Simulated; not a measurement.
# Spin spirals in TlFeSe2 (I-4m2)

Geometry: a structure from the Materials Project; nothing is relaxed.

Settings: LDA, 8×8×8 k mesh, Fermi–Dirac smearing of 0.1 eV. PAW means the program on its default frozen-core files; LAPW is all-electron LAPW. Site moments are integrated in spheres about the atoms, whose radii differ between the methods.

The reference run was typed so:

```yaml
crystal:
  lattice:
    - [-1.886803, 1.886803, 7.141869]
    - [1.886803, -1.886803, 7.141869]
    - [1.886803, 1.886803, -7.141869]
  atoms:
    - { symbol: Tl, position: [0.0, 0.0, 0.0] }
    - { symbol: Fe, position: [0.25, 0.75, 0.5], spin: 2.7, spin_axis: [1.0, 0.0, 0.0] }
    - { symbol: Se, position: [0.647909, 0.647909, 0.0] }
    - { symbol: Se, position: [0.352091, 0.352091, 0.0] }
magnetization:
  noncollinear: true
  spin_spiral: { q: [0.0, 0.0, 0.0] }
kpoints:
  mp_grid: { grid: [8, 8, 8] }
scf:
  occupations: { method: fermi_dirac, width: 0.1 }
  lower_state_search: "off"
hamiltonian:
  xc: lda
  pseudopotentials: { kind: paw }
output:
  eigenvalues: false
```

Command: `dft run input.yaml --threads 2 --pin off --max-ram 6144MiB --backend cpu --events-out ev --progress --plain --runs-dir out`

The input for «spiral at 1 of the way from Γ to M» by LAPW differs from it in these lines, output keys apart:

```diff
-  spin_spiral: { q: [0.0, 0.0, 0.0] }
+  spin_spiral: { q: [0.5, 0.5, -0.5] }
-  pseudopotentials: { kind: paw }
+  pseudopotentials: { kind: all_electron, lapw: { basis_error: 0.001 } }
```

Flat spirals without spin–orbit coupling: moments start in the xy plane and turn about z by q·R from cell to cell, and their directions inside a cell are free. q runs from Γ to M = (0.500, 0.500, -0.500) in reciprocal cell vectors. Energies count from each method's run at q = 0. Each q is a vector of the k mesh, and the mesh is shifted by q/2 where needed, so that both spin components are sampled on the same points as at q = 0.

**Question.** Where along the line is the energy lowest?

**Answer.** The lowest point lies at 1.000 of the way, 10.0 meV/cell under q = 0, so the antiferromagnetic state at the zone boundary wins along this line.
| fraction of Γ–M | |q| (1/Å) | ΔF PAW (meV/cell) | ΔF LAPW (meV/cell) | largest moment, PAW (μB) |
| --- | --- | --- | --- | --- |
| 0.000 | 0.000 | 0.0 | 0.0 | 2.73 |
| 0.250 | 0.110 | -1.4 | – | 2.74 |
| 0.500 | 0.220 | -4.7 | – | 2.73 |
| 0.750 | 0.330 | -8.3 | -8.3 | 2.71 |
| 1.000 | 0.440 | -10.0 | -10.0 | 2.71 |

The PAW files were made with PBE; the program remakes their cores once for the run's functional and then keeps them frozen. The runs typed with the search for lower states off end where their start leads. Spin–orbit coupling is left out although heavy atoms are present. These are results for the start and cell typed. The real compound can order otherwise, in a larger cell, or not at all, since semilocal functionals without spin fluctuations often overstate magnetism; near a collapse of the moment, mesh and smearing move it by tens of per cent.

Run times: 8 timed runs behind this (inputs of 4 atoms) took 45 s to 35 min of wall time each (median 84 s), on 2 threads of Arm Neoverse V1 or Intel Xeon 6975P-C (Granite Rapids). The hosts were shared, and the program was a development build.
